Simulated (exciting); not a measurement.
# Fe3Si (P4/mmm) in exciting: band structure with LDA

Aim: the band structure of Fe3Si with LDA.

All numbers are computed with exciting sodium; they aren't measurements. Logs are shortened: lines on timing, memory, paths and dates and some standing lists are left out, and cuts for length are marked.

## Step 1: The structure

The structure is tetragonal, space group P4/mmm (No. 123). Conventional cell: a = 2.836 Å, b = 2.836 Å, c = 5.507 Å, α = 90.00°, β = 90.00°, γ = 90.00°. Around Fe (site symmetry 4mm) lie 4 Si at 2.41 Å and 5 Fe at 2.46 to 2.67 Å. Fe (site symmetry 4/mmm) has 8 Fe at 2.46 Å and 2 Si at 2.75 Å as nearest neighbours. Around Si (site symmetry 4/mmm) lie 10 Fe at 2.41 to 2.75 Å.

Measurements of this composition are mostly on another form, of space group No. 225.

## Step 2: Band structure, LDA, collinear spin, antiferromagnetic start

input.xml reads:

```xml
<input>
  <title>Fe3Si</title>
  <structure speciespath="./" tshift="false" cartesian="true">
    <crystal scale="5.3585792086">
      <basevect>0.999999999997 0.000000000000 0.000000000000</basevect>
      <basevect>0.000000000000 0.999999999997 0.000000000000</basevect>
      <basevect>0.000000000000 0.000000000000 1.942081817207</basevect>
    </crystal>
    <species speciesfile="Fe.xml" rmt="2">
      <atom coord="2.679289604291 2.679289604291 2.520891015618" bfcmt="0 0 -8"/>
      <atom coord="0.000000000000 0.000000000000 5.203399623543" bfcmt="0 0 8"/>
      <atom coord="2.679289604291 2.679289604291 7.885908231468" bfcmt="0 0 -8"/>
    </species>
    <species speciesfile="Si.xml" rmt="2">
      <atom coord="0.000000000000 0.000000000000 0.000000000000" bfcmt="0 0 0"/>
    </species>
  </structure>
  <groundstate do="fromscratch" ngridk="4 4 3" rgkmax="8" gmaxvr="14" lmaxapw="10" lmaxmat="10" lmaxvr="8" xctype="LDA_PW" stype="Gaussian" swidth="0.00183747" nempty="40" ValenceRelativity="iora*" epsengy="1e-05" epspot="1e-05" maxscl="90" outputlevel="high">
    <spin reducebf="0.5"/>
  </groundstate>
  <properties>
    <bandstructure>
      <plot1d>
        <path steps="80">
          <point coord="0 0 0" label="G"/>
          <point coord="0 0.5 0" label="X"/>
          <point coord="0.5 0.5 0" label="M"/>
          <point coord="0 0 0" label="G"/>
          <point coord="0 0 0.5" label="Z"/>
          <point coord="0 0.5 0.5" label="R"/>
          <point coord="0.5 0.5 0.5" label="A"/>
          <point coord="0 0 0.5" label="Z" breakafter="true"/>
          <point coord="0 0.5 0" label="X"/>
          <point coord="0 0.5 0.5" label="R" breakafter="true"/>
          <point coord="0.5 0.5 0" label="M"/>
          <point coord="0.5 0.5 0.5" label="A"/>
        </path>
      </plot1d>
    </bandstructure>
    <dos nwdos="300" winddos="-0.6 0.5" inttype="tetra" ngrdos="100" nsmdos="1"/>
    <chargedensityplot>
      <plot3d>
        <box grid="15 15 28">
          <origin coord="0 0 0"/>
          <point coord="1 0 0"/>
          <point coord="0 1 0"/>
          <point coord="0 0 1"/>
        </box>
      </plot3d>
    </chargedensityplot>
    <elfplot>
      <plot3d>
        <box grid="15 15 28">
          <origin coord="0 0 0"/>
          <point coord="1 0 0"/>
          <point coord="0 1 0"/>
          <point coord="0 0 1"/>
        </box>
      </plot3d>
    </elfplot>
    <exccplot>
      <plot3d>
        <box grid="15 15 28">
          <origin coord="0 0 0"/>
          <point coord="1 0 0"/>
          <point coord="0 1 0"/>
          <point coord="0 0 1"/>
        </box>
      </plot3d>
    </exccplot>
  </properties>
</input>
```

Potentials or basis: all-electron LAPW+lo, shipped species files, valence relativity iora*.

On the command line:

```bash
> OMP_NUM_THREADS=1 exciting_smp
```

INFO.OUT:

```text
================================================================================
EXCITING SODIUM started
All units are atomic (Hartree, Bohr, etc.)
================================================================================

********************************************************************************
* Ground-state run starting from atomic densities                              *
********************************************************************************

++++++++++++++++++++++++++++++++++++++++++++++++++++++++++++++++++++++++++++++++
+ Starting initialization                                                      +
++++++++++++++++++++++++++++++++++++++++++++++++++++++++++++++++++++++++++++++++

 Lattice vectors (cartesian) :
      5.3585792086      0.0000000000      0.0000000000
      0.0000000000      5.3585792086      0.0000000000
      0.0000000000      0.0000000000     10.4067992471

 Reciprocal lattice vectors (cartesian) :
      1.1725468753      0.0000000000      0.0000000000
      0.0000000000      1.1725468753      0.0000000000
      0.0000000000      0.0000000000      0.6037577124

 Unit cell volume                           :     298.8246959048
 Brillouin zone volume                      :       0.8300860566

 Species :    1 (Fe)
     parameters loaded from                 :    Fe.xml
     name                                   :    iron
     nuclear charge                         :     -26.00000000
     electronic charge                      :      26.00000000
     atomic mass                            :  101799.20740000
     muffin-tin radius                      :       2.00000000
     # of radial points in muffin-tin       :     350

     atomic positions (cartesian) :
       1 :   2.67928960  2.67928960  2.52089102
       2 :   0.00000000  0.00000000  5.20339962
       3 :   2.67928960  2.67928960  7.88590823

     magnetic fields (cartesian) :
       1 :   0.00000000  0.00000000 -8.00000000
       2 :   0.00000000  0.00000000  8.00000000
       3 :   0.00000000  0.00000000 -8.00000000
[... 89 lines left out ...]
 Correlation energy                         :        -7.76710449
 No external B-field energy in total energy
 Sum of eigenvalues                         :     -2350.10318550
 Effective potential energy                 :     -6503.98004787
 Coulomb potential energy                   :     -6264.91307547
 xc potential energy                        :      -238.98784584
 xc effective B-field energy                :        -0.02355042
[... 506 lines left out ...]
 RMS change in effective potential (target) :  0.381913E-02  ( 0.100000E-04)
 Absolute change in total energy   (target) :  0.123929E-01  ( 0.100000E-04)
 Charge distance                   (target) :  0.325335E-03  ( 0.100000E-04)

++++++++++++++++++++++++++++++++++++++++++++++++++++++++++++++++++++++++++++++++
[... 47 further cycles ...]
+ SCF iteration number :   58                                                  +
++++++++++++++++++++++++++++++++++++++++++++++++++++++++++++++++++++++++++++++++
 Total energy                               :     -4100.82284593
 _______________________________________________________________
 Fermi energy                               :         0.39391232
 Kinetic energy                             :      4150.69507199
 Coulomb energy                             :     -8070.53958118
 Exchange energy                            :      -173.21054380
 Correlation energy                         :        -7.76779294
 No external B-field energy in total energy
 Sum of eigenvalues                         :     -2353.66995080
 Effective potential energy                 :     -6504.36502279
 Coulomb potential energy                   :     -6264.86104408
 xc potential energy                        :      -239.32331243
 xc effective B-field energy                :        -0.18066629
 External B-field energy                    :         0.00000000
 Non-physical muffin-tin B-field energy     :        -0.00000000
[... 508 lines left out ...]
 RMS change in effective potential (target) :  0.248716E-08  ( 0.100000E-04)
 Absolute change in total energy   (target) :  0.371360E-06  ( 0.100000E-04)
 Charge distance                   (target) :  0.998948E-09  ( 0.100000E-04)

++++++++++++++++++++++++++++++++++++++++++++++++++++++++++++++++++++++++++++++++
| Convergency criteria checked for the last 2 iterations                       +
| Convergence targets achieved. Performing final SCF iteration                 +
++++++++++++++++++++++++++++++++++++++++++++++++++++++++++++++++++++++++++++++++
 Total energy                               :     -4100.82425180
 _______________________________________________________________
 Fermi energy                               :         0.39391148
 Kinetic energy                             :      4150.69442270
 Coulomb energy                             :     -8070.54029916
 Exchange energy                            :      -173.21057906
 Correlation energy                         :        -7.76779627
 No external B-field energy in total energy
 Sum of eigenvalues                         :     -2353.67037416
 Effective potential energy                 :     -6504.36479686
 Coulomb potential energy                   :     -6264.86075884
 xc potential energy                        :      -239.32338890
 xc effective B-field energy                :        -0.18064911
 External B-field energy                    :         0.00000000
 Non-physical muffin-tin B-field energy     :        -0.00000000
 Hartree energy                             :      1197.94645198
[... 20 lines left out ...]
 Moments :
     interstitial                           :        -0.03810834
     moment in muffin-tin spheres :
                  atom     1    Fe          :        -1.02400482
                  atom     2    Fe          :        -2.64324740
                  atom     3    Fe          :        -1.02400482
                  atom     4    Si          :         0.03431246
     total moment in muffin-tins            :        -4.65694459
     total moment                           :        -4.69505293

++++++++++++++++++++++++++++++++++++++++++++++++++++++++++++++++++++++++++++++++
+ Self-consistent loop stopped                                                 +
++++++++++++++++++++++++++++++++++++++++++++++++++++++++++++++++++++++++++++++++
 STATE.OUT is written

********************************************************************************
* Groundstate module stopped                                                   *
********************************************************************************

================================================================================
| EXCITING SODIUM stopped                                                      =
================================================================================
```

It took 4.9 min on 1 thread of AMD EPYC 9R45 (Zen 5), shared host; peak memory 0.25 GiB.

Results:

| Item | Value |
| --- | --- |
| Band gap on the k mesh | none (metal or under the smearing width) |
| Net moment | -4.70 μB per cell |
| Site moments | Fe -1.02, -2.64; Si +0.03 μB |
| All electrons inside the program's atomic spheres | Fe 24.23, 24.09; Si 11.82 (radii Fe 2.0, Si 2.0 bohr) |

Levels at the corners of the path, in eV from the Fermi level:
Spin up:
| point | band 19 | band 20 | band 21 | band 22 | band 23 | band 24 | band 25 | band 26 | band 27 | band 28 |
| --- | --- | --- | --- | --- | --- | --- | --- | --- | --- | --- |
| Γ | -1.16 | -1.16 | -0.56 | -0.56 | -0.45 | 0.07 | 0.33 | 1.17 | 1.17 | 1.20 |
| X | -1.64 | -1.59 | -1.11 | -1.01 | -0.39 | -0.19 | 0.43 | 0.58 | 1.10 | 1.18 |
| M | -1.99 | -1.01 | -1.01 | -0.57 | 0.18 | 0.18 | 1.04 | 1.09 | 1.10 | 1.16 |
| Γ | -1.16 | -1.16 | -0.56 | -0.56 | -0.45 | 0.07 | 0.33 | 1.17 | 1.17 | 1.20 |
| Z | -1.13 | -1.13 | -0.37 | -0.10 | -0.10 | 0.20 | 0.35 | 0.35 | 0.40 | 1.32 |
| R | -1.86 | -1.32 | -1.10 | -0.68 | -0.68 | -0.38 | 0.29 | 0.53 | 1.18 | 1.53 |
| A | -1.97 | -1.58 | -1.58 | -1.55 | 1.05 | 1.06 | 1.08 | 1.31 | 1.69 | 1.75 |
| Z | -1.13 | -1.13 | -0.37 | -0.10 | -0.10 | 0.20 | 0.35 | 0.35 | 0.40 | 1.32 |
| X | -1.64 | -1.59 | -1.11 | -1.01 | -0.39 | -0.19 | 0.43 | 0.58 | 1.10 | 1.18 |
| R | -1.86 | -1.32 | -1.10 | -0.68 | -0.68 | -0.38 | 0.29 | 0.53 | 1.18 | 1.53 |
| M | -1.99 | -1.01 | -1.01 | -0.57 | 0.18 | 0.18 | 1.04 | 1.09 | 1.10 | 1.16 |
| A | -1.97 | -1.58 | -1.58 | -1.55 | 1.05 | 1.06 | 1.08 | 1.31 | 1.69 | 1.75 |
Spin down:
| point | band 26 | band 27 | band 28 | band 29 | band 30 | band 31 |
| --- | --- | --- | --- | --- | --- | --- |
| Γ | -0.60 | -0.18 | -0.18 | -0.15 | 0.74 | 5.03 |
| X | -0.86 | -0.47 | -0.43 | -0.13 | 0.00 | 0.66 |
| M | -0.79 | -0.18 | -0.12 | 0.10 | 1.44 | 2.55 |
| Γ | -0.60 | -0.18 | -0.18 | -0.15 | 0.74 | 5.03 |
| Z | -0.96 | -0.72 | -0.61 | -0.05 | 2.71 | 2.96 |
| R | -1.21 | -0.57 | -0.35 | 0.09 | 0.18 | 0.70 |
| A | -0.15 | -0.14 | 1.42 | 1.42 | 1.60 | 2.16 |
| Z | -0.96 | -0.72 | -0.61 | -0.05 | 2.71 | 2.96 |
| X | -0.86 | -0.47 | -0.43 | -0.13 | 0.00 | 0.66 |
| R | -1.21 | -0.57 | -0.35 | 0.09 | 0.18 | 0.70 |
| M | -0.79 | -0.18 | -0.12 | 0.10 | 1.44 | 2.55 |
| A | -0.15 | -0.14 | 1.42 | 1.42 | 1.60 | 2.16 |

States per cell in windows of 1 eV (zero at the Fermi level; states under -8 eV left out):
```tsv
from (eV)	up	down
-8.0	0.16	0.20
-7.0	0.45	0.58
-6.0	0.50	0.52
-5.0	0.71	1.85
-4.0	1.44	2.70
-3.0	1.99	2.18
-2.0	2.90	3.69
-1.0	2.56	3.46
0.0	2.16	1.02
1.0	3.12	1.00
2.0	1.21	0.60
3.0	0.61	0.44
4.0	0.43	0.39
5.0	0.43	0.66
6.0	0.97	0.97
7.0	0.94	0.85
```

Caveat: the k mesh is coarse (spacing up to 0.55 Å⁻¹), so the values aren't converged.
